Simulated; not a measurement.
**Strain response of AlIr**

Computed with DFT PBE, scalar-relativistic, plane waves, PAW. Run with 420 eV cutoff, 14×14×14 k-mesh, Gaussian smearing of 0.10 eV, no spin polarisation.

Reference structure (relaxed):

```xyz
2
Lattice="3.0157 0.0000 0.0000 0.0000 3.0157 0.0000 0.0000 0.0000 3.0157" Properties=species:S:1:pos:R:3 pbc="T T T"
Al    0.0000    0.0000    0.0000
Ir    1.5078    1.5078    1.5078
```

Deformation: biaxial strain in the a-b plane, with the length and tilt of c and the atoms relaxed, all within the symmetry that the strain leaves. Energies are extrapolated to zero smearing.

Spin–orbit coupling is left out, which can shift energies with elements as heavy as these.

```
strain (%)  ΔE (meV/atom) a (Å) b (Å) c (Å)
      -6.0           71.9  2.835  2.835  3.332
      -4.0           32.1  2.895  2.895  3.210
      -2.0            7.4  2.955  2.955  3.109
      +0.0            0.0  3.016  3.016  3.016
      +2.0           13.0  3.076  3.076  2.967
      +4.0           49.6  3.136  3.136  2.928
      +6.0          107.0  3.197  3.197  2.894
```

What stiffness (1/V) d²E/dε² at zero strain does a cubic fit over all points give?

A cubic fit gives (1/V) d²E/dε² = 580 GPa at zero strain (twice the biaxial modulus).

How does the free axis c answer a small strain?

Between the innermost points its strain is -1.18 times the applied one.

Wall times with 2 atoms in the input, where recorded: PBE single point, 2.6 s; PBE cell relaxation (6 runs), 38 to 74 s each. They ran on one thread (processor not recorded). This isn't a like-for-like benchmark. The program was a development build.
